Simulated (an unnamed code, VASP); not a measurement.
## TiO2 in two plane-wave programs

Aim: how closely do two programs agree when they are given the same cell, functional and k mesh? The structure shown is the start of the unnamed-code relaxation below; VASP solves that cell, so the two are compared at the walk's first step.

Method: plane waves, with VASP 6.6.1 beside it; RPBE, in the unnamed code.

## Step 1: The starting structure

The cell holds 3 atoms: 1 Ti and 2 O. Its edges and angles: a = 2.713 Å, b = 4.699 Å, c = 28.679 Å, α = 90.0°, β = 90.0°, γ = 30.0°. Vacuum lies along c. The height across the vacuum is the one that the program set for its solve, not the one typed.

## Step 2: unnamed code: relaxation, RPBE

The unnamed code runs on its default PAW (the set named soft_2) files.

The two programs are compared at the cell with which this relaxation starts, whose forces are those of its first step.

Input file input.yaml:

```yaml
crystal:
  lattice:
    - [2.7129081357, 5.8e-09, 0.0]
    - [4.0693621986, 2.3494473723, 0.0]
    - [0.0, 0.0, 19.01053585]
  atoms:
    - { symbol: Ti, position: [0.0, 0.0, 0.5] }
    - { symbol: O, position: [0.0, 0.3333333333, 0.43584222] }
    - { symbol: O, position: [0.0, 0.3333333333, 0.56415778] }
  periodic: [true, true, false]
kpoints:
  mp_grid: { grid: [16, 16, 1] }
scf:
  occupations: { method: fermi_dirac, width: 0.05 }
hamiltonian:
  xc: rpbe
output:
  forces: true
  stress: true
  write_density: true
  write_potential: true
  elf: true
  volumetric_format: npy
relax:
  f_tol: 0.02
  max_steps: 50
  cell: {}
```

On the command line:

```
$ dft run input.yaml --threads 1 --pin off --max-ram 4096MiB --backend cpu --events-out ev --progress --plain --runs-dir out
```

Numbers of over 12 decimals in the logs are rounded to 6 here.

What it wrote:

```text
Warning: crystal.periodic: the lattice vector that does not repeat stood 0.000° off the slab's normal, 19.011 Å along it as the deck builds it. The run solves the slab on a vector along the normal, 28.679 Å long, with every atom where it was (on the deck's vector they left 16.57 Å outside them, and the widest stretch free of ions among them is 1.22 Å). A fractional position that the run reports is one of the run's ce [...]
crystal.periodic: the lattice vector that does not repeat stood 0.000° off the slab's normal, 19.011 Å along it as the deck builds it. The run solves the slab on a vector along the normal, 28.679 Å long, with every atom where it was (on the deck's vector they left 16.57 Å outside them, and the widest stretch free of ions among them is 1.22 Å). A fractional position that the run reports is one of the run's cell, which [...]
Engine: dft, aarch64-unknown-linux-gnu
Pseudopotentials: kind: paw
Pseudopotential: Ti, paw, valence charge 12, recommended cutoff 420 eV (normal), Ti.paw
Pseudopotential: O, paw, valence charge 6, recommended cutoff 420 eV (normal), O.paw
Functional definition: RPBE
  parameter kappa = 0.804
  parameter beta = 0.066725
  exchange = rpbe_x(kappa = kappa, mu = beta*pi^2/3)
  correlation = pbe_c(beta = beta)
Crystal: 3 atoms, lattice volume = 182.793 Å³
Basis set: ecut = 420 eV, 3605 PW (Γ), exchange–correlation on 40×64×384 points (8 copies of the dense FFT grid, shifted against one another)
Bands: 16, of which v1, the nominal top of the filled ones, is band 12 counted from 1 (11 counted from 0)
Symmetry: 12 space group operations
Space group: P-6m2 (ITA 187), of the structure as read, at distance tolerance 5.7e-5 Å
k-points: 30 of 256 (time reversal used)
Non-local potential: Ti, projectors of the file, l = 0: 3, l = 1: 2, l = 2: 3, l = 3: 1
Non-local potential: O, projectors of the file, l = 0: 2, l = 1: 2, l = 2: 1
PAW form: soft (Blöchl's): semilocal exchange-correlation on the pseudo side does not see the compensation charge
PAW frozen core: Ti, regenerated for the run's functional, and the local potential with it (the file was generated under x = pbe(κ = 0.804, μ = 0.219515), c = pbe(β = 0.066725))
PAW frozen core: O, regenerated for the run's functional, and the local potential with it (the file was generated under x = pbe(κ = 0.804, μ = 0.219515), c = pbe(β = 0.066725))
PAW one-centre angular grid: Ti, 590 points (default); XC on 64 Gauss nodes
PAW one-centre angular grid: O, 110 points (default); XC on 64 Gauss nodes
Initial density: superposition of atomic densities (neutral atoms: chi_scale 0, normalization atom), corrected by the library's trained network
Initial wavefunctions: pseudopotential atomic-orbital guess
Functional: x = rpbe, c = pbe(β = 0.066725)
[...]
basis re-selected at this cell: Δ(F+E_penalty+E_count) = -4.077e-2 eV, ΔP = +1.052 N/m vs the last step (what re-selecting the basis moved, of the pressure what is left beyond the Pulay correction that the steps carried, after the strain that the cell walked since its last selection, with what the two solves' SCF thresholds leave and, on support functions, any second-order correction that the steps lacked; it is no measure of the basis error at this ecutwfc). The dense FFT grid was sized anew with the basis: this SCF ran on 20×36×192 points, the steps before it on 20×32×192, so part of this shift can come from that change (see relax.cell in the input reference). [rest of the remark cut]
Crystal: 3 atoms, lattice volume = 209.445 Å³
Basis set: ecut = 420 eV, 4079 PW (Γ), exchange–correlation on 40×72×384 points (8 copies of the dense FFT grid, shifted against one another)
iter 1 solved again at ethr=2.91e-6 eV; its pass at ethr=3.10e-3 eV (dr2=6.99e-4 eV) is discarded
SCF iter   1: F=—  HF=-3644.881886 eV  |F-HF|=—  |Δ(HF+E_count)|=         —  Δρ=5.13e-4  dr2=5.57e-4  ethr=2.91e-6  ⟨swp⟩=3.5  Hψ=4471  notcnv=0
preconditioner: auto → none  [insulator: Δε(μ)=1.219 eV  Ē_g=9.553 eV  σ=0.050 eV  W_gap=1.00  n_scr=16 (ndim 8)  ℏωp=10.3 eV  f_vac=0.815  D(μ)=0.00/eV (n_scr^D=0)  ε∞_Penn≈2.2]
SCF iter   2: F=—  HF=-3644.881928 eV  |F-HF|=—  |Δ(HF+E_count)|=   4.15e-5  Δρ=7.19e-4  dr2=1.24e-3  ethr=2.32e-6  ⟨swp⟩=3.1  Hψ=857  notcnv=0  recentre
SCF iter   3: F=—  HF=-3644.881780 eV  |F-HF|=—  |Δ(HF+E_count)|=   1.48e-4  Δρ=2.88e-4  dr2=1.86e-4  ethr=2.32e-6  ⟨swp⟩=2.8  Hψ=837  notcnv=0
SCF iter   4: F=—  HF=-3644.881739 eV  |F-HF|=—  |Δ(HF+E_count)|=   4.17e-5  Δρ=6.76e-5  dr2=3.55e-6  ethr=7.73e-7  ⟨swp⟩=2.9  Hψ=856  notcnv=0
SCF iter   5: F=—  HF=-3644.881741 eV  |F-HF|=—  |Δ(HF+E_count)|=   2.14e-6  Δρ=2.19e-5  dr2=8.42e-7  ethr=1.48e-8  ⟨swp⟩=4.0  Hψ=1157  notcnv=0
SCF iter   6: F=-3644.881740 eV  HF=-3644.881741 eV  |F-HF|=5.54e-8  |Δ(HF+E_count)|=   2.08e-7  Δρ=7.61e-6  dr2=8.62e-8  ethr=1.25e-9  ⟨swp⟩=15.0  Hψ=4582  notcnv=0
SCF 7 converged in 6 iterations: F = -3644.881740 eV  dr2 = 8.62e-8
relax step   7: F+E_penalty+E_count = -3644.88174049 eV  Δ(F+E_penalty+E_count) = -9.992e-4 eV  max|allowed force component| = 4.633e-3 eV/Å  Δτ_max = 0.0011 Å  P = +0.102 N/m  Ω = 209.445 Å³  energy of the carried Pulay correction = -1.042e-3 eV  fix = [c, alpha, beta]  reactions: c +0.000 N/m  (6 SCF iters, dr2 threshold 3.00e-7 eV, accepted)
[...]
relax step   8: F+E_penalty+E_count = -3644.88163326 eV  Δ(F+E_penalty+E_count) = +1.072e-4 eV  max|allowed force component| = 7.457e-4 eV/Å  Δτ_max = 0.0004 Å  P = -0.004 N/m  Ω = 209.640 Å³  energy of the carried Pulay correction = -1.172e-3 eV  fix = [c, alpha, beta]  reactions: c -0.000 N/m  (5 SCF iters, dr2 threshold 1.69e-8 eV, accepted)
[...]
relax step   9: F+E_penalty+E_count = -3644.88288129 eV  Δ(F+E_penalty+E_count) = -1.248e-3 eV  max|allowed force component| = 9.524e-4 eV/Å  Δτ_max = 0.0000 Å  P = +0.005 N/m  Ω = 209.640 Å³  fix = [c, alpha, beta]  reactions: c +0.000 N/m  stress off target by 4.59e-3 N/m on what of the cell is left free  SCF on the basis re-selected at this cell (its energy is not comparable with the rows above)  (7 SCF iters)
basis re-selected at this cell: Δ(F+E_penalty+E_count) = -1.248e-3 eV, ΔP = +0.009 N/m vs the last step (what re-selecting the basis moved, of the pressure what is left beyond the Pulay correction that the steps carried, after the strain that the cell walked since its last selection, with what the two solves' SCF thresholds leave and, on support functions, any second-order correction that the steps lacked; it is no m [...]
SCF converged after 7 iterations
Free energy (F): -3644.882881 eV
Harris-Foulkes:  -3644.882881 eV  (|F-HF|=2.99e-9)
Internal energy: -3644.882879 eV  (E = F + TS)
E sigma→0 (E₀):  -3644.882880 eV
Entropy (-TS):   -0.000002 eV (-0.001 meV/atom)
Fermi energy:    -7.752238 eV
--- Per-component energies (eV) ---
  E_band       = -610.174589
  E_kinetic    = 621.354092
  E_local      = -45047.990258  (includes V_loc(G=0)·N_el)
  E_nonlocal   = 96.907195
  E_hartree    = 22133.671929
  E_xc         = -246.679269
  E_vxc        = -311.388404  (∫ρ·V_xc dr)
  E_paw        = -1367.739049  (= ΣΔE_a)
  E_vpaw       = -236.406074  (= ΣTr[D̂ρ^β])
  E_aug_tail   = 0.004925  (compensation charges beyond the density's cutoff)
  E_ewald      = 20165.681628
  E_core_change = -0.094072  (= ΣΔE_core)
  E_smearing   = -0.000002  (= −TS)
  E_closure    = 0.000000  (closes the sum)
  Σ components = -3644.882881   (vs F -3644.882881, Δ=0.00e0)
--- Forces (eV/Å), atoms counted from 1 ---
  atom   1  Ti     0.00000000     0.00000000    -0.00000000
  atom   2  O      0.00000000     0.00000000    -0.00095239
  atom   3  O      0.00000000     0.00000000     0.00095239
  max |Σ_I F_I| component: 5.83e-16 eV/Å
--- 2D stress c σ (N/m, compression-positive) ---
        0.004589       0.000000      -0.000000
        0.000000       0.004589       0.000000
       -0.000000       0.000000       0.000000
  P = ½ c Tr σ = 0.0046 N/m
--- Band table (eV; the first three rows and the last of 30) ---
  k-point 0: bands = [... 8 lower, -11.2471, -9.9494, -9.9494, -8.5981, -5.2950, -4.2984, -4.2984, -4.2447]
  k-point 1: bands = [... 8 lower, -11.2007, -10.0434, -10.0074, -8.5493, -5.4239, -4.3337, -4.2632, -4.2298]
  k-point 2: bands = [... 8 lower, -11.0678, -10.2756, -10.1653, -8.4618, -5.7510, -4.3880, -4.3140, -4.0982]
  k-point 29: bands = [... 8 lower, -11.3683, -11.1850, -10.1046, -8.7806, -7.0540, -5.4415, -3.6780, -3.6031]
  the weakly bound empty levels are not read free of the cell's end (no_gap_told)
--- Relaxed structure (7 steps of the walk, 7 accepted, 2 SCFs on fresh bases) ---
  F+E_penalty+E_count = -3644.88288129 eV   max|allowed force component| = 9.524e-4 eV/Å   (the final SCF, on the basis selected at the relaxed cell)
  cell:  # Å, volume = 209.6397 Å³
    - [2.905305, 6.166226748427299e-9, 0]
    - [4.357957, 2.516068, 0]
    - [0, 0, 28.678695]
  atoms:
    - { symbol: Ti, position: [0, -6.167905689848846e-18, 0.331440] }
    - { symbol: O, position: [1.1102230246251565e-16, 0.333333, 0.291957] }
    - { symbol: O, position: [1.1102230246251565e-16, 0.333333, 0.370923] }
```

Run time: 79 s. Hardware: 1 thread of Arm Neoverse V2, shared host; peak memory 0.46 GiB.

The column dr2 measures how far the density is from self-consistency, as an energy; F and HF (Harris–Foulkes) agree once it is small.

## Step 3: VASP: single point, RPBE, start cell

The same cell, functional, mesh and smearing now go to VASP, with its own data sets.

Lines of VASP's logs that name or quote its potential files are left out.

Input file INCAR:

```
SYSTEM = TiO2
PREC = Accurate
ENCUT = 520
EDIFF = 1E-06
NELM = 120
ISMEAR = -1
SIGMA = 0.05
LREAL = .FALSE.
ALGO = Normal
GGA = RP
NBANDS = 18
LASPH = .TRUE.
LORBIT = 11
LWAVE = .FALSE.
LCHARG = .FALSE.
ISIF = 2
LDIPOL = .TRUE.
IDIPOL = 3
DIPOL = 0.5 0.5 0.331
LVHAR = .TRUE.
GGA_COMPAT = .FALSE.
EFERMI = MIDGAP
NELMDL = -8
```

Input file POSCAR:

```
TiO2
1.0
    2.7129080000      0.0000000000      0.0000000000
    4.0693620000      2.3494470000      0.0000000000
    0.0000000000      0.0000000000     28.6786950000
Ti O
1 2
Direct
    0.0000000000      0.0000000000      0.3314400463
    0.0000000000      0.3333333333      0.2889111237
    0.0000000000      0.3333333333      0.3739689690
```

Input file KPOINTS:

```
Automatic mesh
0
Gamma
16 16 1
0 0 0
```

Potentials, in the order of the species: Ti_sv and O (PBE family, release 64).

On the command line:

```
$ mpirun -np 1 vasp_std
```

What it wrote:

```text
[banner, memory and clock lines left out]
running    1 mpi-ranks, on    1 nodes
 distrk:  each k-point on    1 cores,    1 groups
 distr:  one band on    1 cores,    1 groups

 POSCAR found type information on POSCAR TiO
 POSCAR found :  2 types and       3 ions
|                                                                             |
|               ----> ADVICE to this user running VASP <----                  |
|                                                                             |
|     You enforced a specific xc type in the INCAR file but a different       |
|     [... a line on the potential file left out ...]
|     I HOPE YOU KNOW WHAT YOU ARE DOING!                                     |
|                                                                             |

 LDA part: xc-table for (Slater+PW92), standard interpolation
 POSCAR, INCAR and KPOINTS ok, starting setup
 FFT: planning ... GRIDC
 FFT: planning ... GRID_SOFT
 FFT: planning ... GRID
 WAVECAR not read
 entering main loop
       N       E                     dE             d eps       ncg     rms          rms(c)
DAV:   1     0.234021351029E+03    0.23402E+03   -0.12130E+04  1328   0.110E+03
DAV:   2     0.318482437274E+01   -0.23084E+03   -0.22262E+03  1482   0.306E+02
DAV:   3    -0.293360709386E+02   -0.32521E+02   -0.32388E+02  1654   0.119E+02
DAV:   4    -0.305500516323E+02   -0.12140E+01   -0.12127E+01  1478   0.215E+01
DAV:   5    -0.306044098521E+02   -0.54358E-01   -0.54350E-01  1572   0.366E+00
DAV:   6    -0.306052785552E+02   -0.86870E-03   -0.86834E-03  1452   0.449E-01
DAV:   7    -0.306053001893E+02   -0.21634E-04   -0.21633E-04  1606   0.662E-02
DAV:   8    -0.306053003653E+02   -0.17608E-06   -0.17603E-06  1332   0.667E-03    0.219E+01
DAV:   9    -0.260554296359E+02    0.45499E+01   -0.64178E+01  1398   0.811E+01    0.185E+01
DAV:  10    -0.246672422917E+02    0.13882E+01   -0.46510E+01  1304   0.618E+01    0.105E+01
DAV:  11    -0.233938836173E+02    0.12734E+01   -0.54253E+00  1290   0.276E+01    0.174E+00
DAV:  12    -0.234136363711E+02   -0.19753E-01   -0.26627E-01  1288   0.420E+00    0.123E+00
DAV:  13    -0.234315531599E+02   -0.17917E-01   -0.57555E-02  1284   0.270E+00    0.154E+00
DAV:  14    -0.234111918164E+02    0.20361E-01   -0.12187E-01  1166   0.380E+00    0.251E-01
[...]
DAV:  19    -0.234100749372E+02   -0.22661E-03   -0.35898E-05  1216   0.364E-02    0.489E-03
DAV:  20    -0.234101516936E+02   -0.76756E-04   -0.65919E-06  1392   0.158E-02    0.406E-03
DAV:  21    -0.234102353871E+02   -0.83693E-04   -0.64652E-06  1120   0.197E-02    0.429E-03
DAV:  22    -0.234102628591E+02   -0.27472E-04   -0.30457E-06  1190   0.180E-02    0.403E-03
DAV:  23    -0.234102873942E+02   -0.24535E-04   -0.25418E-06  1144   0.922E-03    0.911E-04
DAV:  24    -0.234102914798E+02   -0.40856E-05   -0.11697E-07   872   0.240E-03    0.563E-04
DAV:  25    -0.234102963209E+02   -0.48411E-05   -0.16992E-07   986   0.181E-03    0.364E-04
DAV:  26    -0.234102971211E+02   -0.80021E-06   -0.12502E-08   720   0.689E-04
   1 F= -.23410297E+02 E0= -.23410297E+02  d E =-.636347E-07
```

Parts of OUTCAR (step 3):

```text
ion  position               nearest neighbor table
   1  0.000  0.000  0.331-   2 1.99   3 1.99   2 1.99   2 1.99   3 1.99   3 1.99
   2  0.000  0.333  0.289-   1 1.99   1 1.99   1 1.99
   3  0.000  0.333  0.374-   1 1.99   1 1.99   1 1.99

  LATTYP: Found a hexagonal cell.
 ALAT       =     2.7129077868
 C/A-ratio  =    10.5712015495

 Subroutine GETGRP returns: Found 12 space group operations
 (whereof  6 operations were pure point group operations)

The static configuration has the point symmetry C_3v.
 The point group associated with its full space group is D_3h.

 Found     30 irreducible k-points:

   k-points           NKPTS =     30   k-points in BZ     NKDIM =     30   number of bands    NBANDS=     18

   dimension x,y,z NGX =    20 NGY =   36 NGZ =  216
   dimension x,y,z NGXF=    40 NGYF=   72 NGZF=  432

   ENCUT  =  520.0 eV  38.22 Ry    6.18 a.u.   5.04  8.74 53.32*2*pi/ulx,y,z

   NELECT =      24.0000    total number of electrons

 k-points in reciprocal lattice and weights: Automatic mesh
   0.00000000  0.00000000  0.00000000       0.004
   0.06250000  0.00000000  0.00000000       0.023
   0.12500000  0.00000000  0.00000000       0.023
   0.18750000  0.00000000  0.00000000       0.023
   0.25000000  0.00000000  0.00000000       0.023
   0.31250000  0.00000000  0.00000000       0.023
   0.37500000  0.00000000  0.00000000       0.023
   0.43750000  0.00000000  0.00000000       0.023
   0.50000000  0.00000000  0.00000000       0.012
[...]
-0.37500000  0.25000000  0.00000000       0.023
   0.00000000  0.31250000  0.00000000       0.023

 dipolmoment           0.000000      0.000000      0.000008 electrons x Angstroem

 average (electrostatic) potential at core
       1 -87.0410       2 -80.6788       3 -80.6787

 E-fermi :  -6.0772

 k-point     1 :       0.0000    0.0000    0.0000
  band No.  band energies     occupation
    ...
      8      -8.7172      2.00000
      9      -8.7171      2.00000
     10      -7.5602      2.00000
     11      -7.5602      2.00000
     12      -7.3294      2.00000
     13      -3.7063      0.00000
     14      -2.3357      0.00000
     15      -2.3357      0.00000
     16      -1.7458      0.00000
     17      -1.7458      0.00000
    ...

 k-point     2 :       0.0625    0.0000    0.0000
  band No.  band energies     occupation
    ...
      8      -9.0689      2.00000
      9      -8.5600      2.00000
     10      -8.1389      2.00000
     11      -7.7921      2.00000
     12      -6.9806      2.00000
     13      -4.0047      0.00000
     14      -2.3447      0.00000
     15      -2.2350      0.00000
     16      -1.8155      0.00000
     17      -1.5285      0.00000
    ...

 k-point     3 :       0.1250    0.0000    0.0000
  band No.  band energies     occupation
    ...
      8      -9.5777      2.00000
      9      -8.8417      2.00000
     10      -8.4091      2.00000
     11      -8.2034      2.00000
     12      -6.8480      2.00000
     13      -4.7138      0.00000
     14      -2.3043      0.00000
     15      -1.9542      0.00000
     16      -1.7481      0.00000
     17      -1.0194      0.00000
    ...

  Total        7.3939752      7.3939737     -3.5996913     -0.0000000      0.0000000      0.0000000
  in kB       64.8079779     64.8079643    -31.5511897     -0.0000000      0.0000000      0.0000000
  external PRESSURE =      32.6882508 kB  Pullay stress =       0.0000000 kB

  energy-cutoff  :      520.00
  volume of cell :      182.79
      direct lattice vectors                 reciprocal lattice vectors
     2.712908000  0.000000000  0.000000000     0.368608150 -0.638448111  0.000000000
     4.069362000  2.349447000  0.000000000     0.000000000  0.425632074  0.000000000
     0.000000000  0.000000000 28.678695000     0.000000000  0.000000000  0.034869090

 POSITION                                       TOTAL-FORCE (eV/Angst)
 -----------------------------------------------------------------------------------
      0.00000      0.00000      9.50527         0.000000     -0.000000      0.000000
      1.35645      0.78315      8.28559        -0.000000      0.000000      1.453717
      1.35645      0.78315     10.72494         0.000000     -0.000000     -1.453717
 -----------------------------------------------------------------------------------
    total drift:                               -0.000000     -0.000006      0.000174

  FREE ENERGIE OF THE ION-ELECTRON SYSTEM (eV)
  ---------------------------------------------------
  free  energy   TOTEN  =       -23.4102971211 eV

  energy  without entropy=      -23.4102970575  energy(sigma->0) =      -23.41029709

 vacuum level on the upper side and lower side of the slab         2.211         2.211

 total charge
# of ion       s       p       d       tot
------------------------------------------
    1        2.237   6.302   1.954  10.493
    2        1.597   3.406   0.000   5.003
    3        1.597   3.406   0.000   5.003
--------------------------------------------------
tot          5.430  13.114   1.954  20.499

[... 3 further parts left out ...]
```

This run has no spin polarisation, so a moment on Ti, if there is one, isn't seen.

## Step 4: Side by side

Known differences besides the potentials themselves: the unnamed code cuts the interaction across the vacuum, VASP repeats the sheet with a dipole correction (LDIPOL); the cutoff is 420 eV in the unnamed code and 520 eV in VASP; the unnamed code makes its cores anew for this functional, VASP keeps those of its PBE data sets. Total energies have different zeros and are not compared.

Forces (eV/Å; atoms numbered as in POSCAR):

| atom | unnamed code x, y, z | VASP x, y, z |
| --- | --- | --- |
| Ti1 | 0.000, 0.000, 0.000 | 0.000, 0.000, 0.000 |
| O2 | 0.000, 0.000, 1.540 | 0.000, 0.000, 1.454 |
| O3 | 0.000, 0.000, -1.540 | 0.000, 0.000, -1.454 |

The forces differ by 41 meV/Å r.m.s., which is 5.9 % of the r.m.s. force of 0.685 eV/Å (both taken over all components). Where the cell holds vacuum, a pressure given here is an average over it and none of the material.

## Step 5: Results

```
r.m.s. force difference (single point, RPBE, start cell) : 5.9 % of the r.m.s. force
```

**Reading.** The r.m.s. force difference is 5.9 % of the r.m.s. force (single point, RPBE, start cell), beyond the 3 % picked in this series as the mark of a large difference. What causes the difference of the single point, RPBE, start cell pair stays open here. Such differences can come from data sets, numerical settings and the points named under the comparisons, not from the functional's error against experiment.

[Lines on the potential files, build, host, timing and source positions are cut from VASP's logs without a mark.]

[Logs are printed without paths, hosts, clocks, repeated set-up lines and the standing remarks that a program may print on its own settings, such as how far it seeks lower states.]

[Hosts, paths, dates, database ids (printed as entryN), source tags and the programs' standing remarks are cut or masked in the printed files.]

[VASP runs that did not converge can be left out without a line of their own.]
